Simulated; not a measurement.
What does the program print for the nuclei with this input?

The cell is a Materials Project structure (computed, not necessarily an observed phase), taken as it stands.

```yaml
crystal:
  lattice:
    - [6.87585118, 0.0, 0.0]
    - [0.0, 7.01170388, 0.0]
    - [0.0, 0.0, 7.01260948]
  atoms:
    - { symbol: Si, position: [0.75069111, 0.743594, 0.69513818] }
    - { symbol: Si, position: [0.00766357, 0.55508413, 0.99557787] }
    - { symbol: Si, position: [0.49233643, 0.44491587, 0.49557787] }
    - { symbol: Si, position: [0.25069111, 0.756406, 0.30486182] }
    - { symbol: Si, position: [0.74930889, 0.256406, 0.19513818] }
    - { symbol: Si, position: [0.99233643, 0.05508413, 0.50442213] }
    - { symbol: Si, position: [0.24930889, 0.243594, 0.80486182] }
    - { symbol: Si, position: [0.50766357, 0.94491587, 0.00442213] }
    - { symbol: O, position: [0.0586808, 0.18003868, 0.68629844] }
    - { symbol: O, position: [0.9413192, 0.68003868, 0.81370156] }
    - { symbol: O, position: [0.57535328, 0.80374998, 0.83567701] }
    - { symbol: O, position: [0.68966916, 0.07913924, 0.06046627] }
    - { symbol: O, position: [0.07535328, 0.69625002, 0.16432299] }
    - { symbol: O, position: [0.18966916, 0.42086076, 0.93953373] }
    - { symbol: O, position: [0.1768765, 0.93034157, 0.43621916] }
    - { symbol: O, position: [0.6768765, 0.56965843, 0.56378084] }
    - { symbol: O, position: [0.4413192, 0.81996132, 0.18629844] }
    - { symbol: O, position: [0.92464672, 0.19625002, 0.33567701] }
    - { symbol: O, position: [0.31033084, 0.57913924, 0.43953373] }
    - { symbol: O, position: [0.5586808, 0.31996132, 0.31370156] }
    - { symbol: O, position: [0.3231235, 0.06965843, 0.93621916] }
    - { symbol: O, position: [0.81033084, 0.92086076, 0.56046627] }
    - { symbol: O, position: [0.8231235, 0.43034157, 0.06378084] }
    - { symbol: O, position: [0.42464672, 0.30374998, 0.66432299] }
kpoints:
  mp_grid: { grid: [4, 4, 4] }
scf:
  occupations: { method: fermi_dirac, width: 0.02 }
hamiltonian:
  xc: r2scan
  pseudopotentials: { kind: paw }
output:
  forces: true
  stress: true
  populations: true
  efg: { quadrupole_moments_barn: { O: -0.02558 }, contact_densities: true }
```

```sh
dft run input.yaml --threads 1 --pin off --max-ram 2560MiB --backend cpu --events-out ev --progress --plain --runs-dir out
```

Of the output, the block on the nuclei alone is shown; the set-up, the SCF iterations, energies, forces and stress are cut. One atom of each set with nearly equal values is shown.

```
--- PAW observables at the nuclei: V_zz in 10²¹ V/m², potentials from the cell's mean, atoms counted from 1 ---
  atom   1  Si V_zz =    -0.440226   η = 0.9174   by run symmetry: allowed
            electrostatic potential = -1353.051125 V   contact ρ = 12779.762712 e/Å³
  atom   2  Si V_zz =    -0.434699   η = 0.9654   by run symmetry: allowed
            electrostatic potential = -1353.050790 V   contact ρ = 12779.762565 e/Å³
  atom   9  O  V_zz =    +8.982656   η = 0.1936   by run symmetry: allowed   C_q = -5.5560 MHz
            electrostatic potential = -618.177765 V   contact ρ = 2148.555973 e/Å³
  atom  11  O  V_zz =    +9.157585   η = 0.1493   by run symmetry: allowed   C_q = -5.6642 MHz
            electrostatic potential = -618.157821 V   contact ρ = 2148.407788 e/Å³
  atom  12  O  V_zz =    +8.982508   η = 0.1796   by run symmetry: allowed   C_q = -5.5559 MHz
            electrostatic potential = -618.165674 V   contact ρ = 2148.558313 e/Å³
  atom  15  O  V_zz =    +9.180365   η = 0.1594   by run symmetry: allowed   C_q = -5.6783 MHz
            electrostatic potential = -618.167399 V   contact ρ = 2148.387328 e/Å³
```

Hardware: 1 thread of Arm Neoverse V1 (aarch64; 8 cores open to the job, memory cap 2.5 GiB, no GPU), a shared host with a load of 0.4 a core. Wall time 4.4 min, CPU time 4.4 min, peak memory 1.4 GiB.
